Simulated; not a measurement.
Zone-centre phonons of ZrH at 15 GPa: input and output

Computed with DFT PBEsol, scalar-relativistic, plane waves, PAW.

Launched with:
```bash
dft run input.yaml --threads 1 --pin off --max-ram 3072MiB --backend cpu --events-out ev --progress --plain --runs-dir out
```

Input (bare energies are in eV):
```yaml
crystal:
  lattice:
    - [3.0591664597, 0.0, 0.0]
    - [0.0, 3.0591664597, 0.0]
    - [0.0, 0.0, 4.9009312117]
  atoms:
    - { symbol: Zr, position: [0.0, 0.5, 0.0] }
    - { symbol: Zr, position: [0.5, 0.0, 0.5] }
    - { symbol: H, position: [0.0, 0.0, 0.75] }
    - { symbol: H, position: [0.0, 0.0, 0.25] }
basis:
  ecutwfc: 420
kpoints:
  mp_grid: { grid: [14, 14, 8] }
hamiltonian:
  xc: pbesol
scf:
  occupations: { method: fermi_dirac, width: 0.15 }
output:
  eigenvalues: true
phonons:
  method: dfpt
  eigenvectors: true
```

The end of the output:
```
--- Phonons (Γ-DFPT): 5 representative perturbations + reference, on 320 of 1568 k-points (Σ response iterations 15) ---
  k mesh reduced under 4 symmetry operations, with k and −k counted as one. Each operation leaves every solved displacement unchanged or reverses it
  ASR residual: 8.906e-4 → 0.000e0 eV/Å²; symmetrization residual: 2.115e-7 eV/Å²
  ASR residual per site (eV/Å²): 8.91e-4 8.91e-4 3.08e-5 3.08e-5
  Γ frequencies (cm⁻¹): 0.00 0.00 0.00 152.66 152.66 232.08 1332.84 1332.84 1401.40 1401.40 1435.86 1530.21
  non-analytic LO–TO correction: not included (Born effective charges unavailable; polar crystals: no LO–TO splitting at Γ)
```

It took 110 s on 1 thread of Arm Neoverse V2, with other jobs on the host, peak memory 1.1 GiB.

In a metal, frequencies and elastic constants depend on the k mesh and the smearing, soft modes and shear constants most. Other phases may be more stable at this pressure.